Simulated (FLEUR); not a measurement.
# AlRh (Pm-3m) in FLEUR: notebook, part 2 of 2

FLEUR MaX-R8.1 (later development tree). Earlier steps stand in the parts before.

## (6) Equation of state, r2SCAN, 13.72 Å³/atom (volume scaled by 1.04)

Changes to inp.xml since step 5:

```diff
@@ -27,3 +27,3 @@
       <xi:include xmlns:xi="http://www.w3.org/2001/XInclude" href="sym.xml"> </xi:include>
-      <bulkLattice scale="1.0000000000">
+      <bulkLattice scale="1.0131594038">
          <bravaisMatrix>
```

Potentials or basis: all-electron, FLAPW.

On the command line:

```
$ inpgen -f crystal.txt -profile fastHighL
$ # inp.xml edited to the form shown
$ fleur_MPI
```

Run time: 59 s. Hardware: 1 thread of Arm Neoverse V1, shared host; peak memory 0.08 GiB.

It converged, with:

* Free energy: -136830.2517 eV
* Band gap on the k mesh: none (metal or under the smearing width)
* Valence electrons inside the program's atomic spheres: Rh 16.01; Al 8.69 (radii Rh 2.5, Al 1.88 bohr)

Caveat: the meta-GGA is that of a development version, with a GGA for the radial functions and cores and without core tails.

## (7) Equation of state, r2SCAN, 13.99 Å³/atom (volume scaled by 1.06)

Changes to inp.xml since step 6:

```diff
@@ -27,3 +27,3 @@
       <xi:include xmlns:xi="http://www.w3.org/2001/XInclude" href="sym.xml"> </xi:include>
-      <bulkLattice scale="1.0131594038">
+      <bulkLattice scale="1.0196128224">
          <bravaisMatrix>
```

On the command line:

```
$ inpgen -f crystal.txt -profile fastHighL
$ # inp.xml edited to the form shown
$ fleur_MPI
```

Run time: 61 s. Hardware: 1 thread of Arm Neoverse V1, shared host; peak memory 0.08 GiB.

The run converged. Its results:

```yaml
Free_energy: -136830.2215 eV
Band_gap_on_the_k_mesh: none (metal or under the smearing width)
Valence_electrons_inside_the_program's_atomic_spheres: Rh 15.98; Al 8.67 (radii Rh 2.5, Al 1.88 bohr)
```

Caveat: the meta-GGA is that of a development version, with a GGA for the radial functions and cores and without core tails.

## (8) Equation of state, r2SCAN

This step only gathers the single runs of the series.

What came out:

```yaml
Equilibrium_volume: 13.21 Å³/atom
Bulk_modulus: 214 GPa
```

Energy against volume, from the lowest point:
| volume (Å³/atom) | energy (meV/atom) |
| --- | --- |
| 12.404 | 36.87 |
| 12.668 | 16.06 |
| 13.196 | 0.00 |
| 13.724 | 12.39 |
| 13.988 | 27.47 |

Caveat: the meta-GGA is that of a development version, with a GGA for the radial functions and cores and without core tails.
